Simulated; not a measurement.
# What DFT gives for ZrAl3

```
Al Zr
1.0
    -2.02619    2.02619    8.75620
     2.02619   -2.02619    8.75620
     2.02619    2.02619   -8.75620
Al Zr
6 2
Direct
  0.50000 0.00000 0.50000
  0.00000 0.50000 0.50000
  0.75000 0.25000 0.50000
  0.25000 0.75000 0.50000
  0.37498 0.37498 0.00000
  0.62502 0.62502 0.00000
  0.11886 0.11886 0.00000
  0.88114 0.88114 0.00000
```

Level: r2SCAN, no spin polarisation; 500 eV; 9×9×9 Γ-centred mesh; gaussian occupations (width 0.047 eV); the program, fixed geometry.

Question: What does the stress say?

Answer: The pressure is -4.3 GPa (compression positive), so with the atoms held at these fractions the cell would first shrink.

Question: What is the formation energy?

Answer: -0.52 eV an atom against the elements' usual phases (free molecules for gases, crystals otherwise, with no correction for O₂ or N₂), so it is bound against them; other compounds may still compete. Relaxing would lower it.

Question: Is there a gap?

Answer: It is a metal, with about 2.1 states/eV a cell as the mean within 0.25 eV of the Fermi level, mostly Zr d (57 %) and Al p (31 %).

Question: Which element gives electrons and which takes them?

Answer: Bader charges in e: Zr +0.88, Al -0.35 to -0.25. In the mean Zr gives up most and Al takes most.

Question: Are the atoms at rest?

Answer: Nearly at rest: the largest force is 0.028 eV/Å.

Origin: a database entry at a rescaled volume.

Run time: the run behind this (8 atoms in its input) needed 4.6 min of wall time on one thread (processor not recorded). The program was a development build.
